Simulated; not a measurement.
The system is GeS2.

```
Ge S
1.0
     3.48735    0.00000    0.00000
     0.00000    3.48735    0.00000
     0.00000    0.00000   11.38043
Ge S
2 4
Cartesian
  1.7437 1.7437 0.0000
  0.0000 0.0000 5.6902
  1.7437 0.0000 1.4050
  1.7437 0.0000 7.0952
  0.0000 1.7437 4.2852
  0.0000 1.7437 9.9754
```

Measurements of this composition are mostly on another form, of space group No. 14.

Base run:

| Property | Result |
| --- | --- |
| Program | unnamed code |
| Functional | PBE0 |
| Potentials or basis | built-in PAW |
| Cutoff | 420 eV (not typed: the program's choice for these potentials) |
| k mesh | 6 × 6 × 2 |
| Occupations | fermi-dirac, width 0.05 eV |
| Spin | no spin polarisation |

Its results: band gap on the k mesh 2.98 eV, indirect (least direct gap 3.18 eV); pressure -0.1 GPa; largest force 0.148 eV/Å.

The run is repeated on the same cell with these changes: functional from PBE0 to HSE06. What comes out?

Band gap on the k mesh 2.27 eV, indirect (least direct gap 2.48 eV); pressure 0.0 GPa; largest force 0.127 eV/Å.

Caveats: this functional lacks dispersion, which binds the layers, so the pressure and a relaxed spacing across them are unreliable; the PAW data sets come from PBE, with cores solved anew for the run's functional, which leaves a small shift of forces and pressure; the thresholds are loose for stress.

Wall-clock times with 6 atoms in the input: HSE06 band structure, 74 s; PBE0 band structure, 93 s. They ran on one NVIDIA H100 GPU, with 2 threads of AMD EPYC 7R13 (Zen 3). This isn't a like-for-like benchmark. The hosts were shared, and the program was a development build.
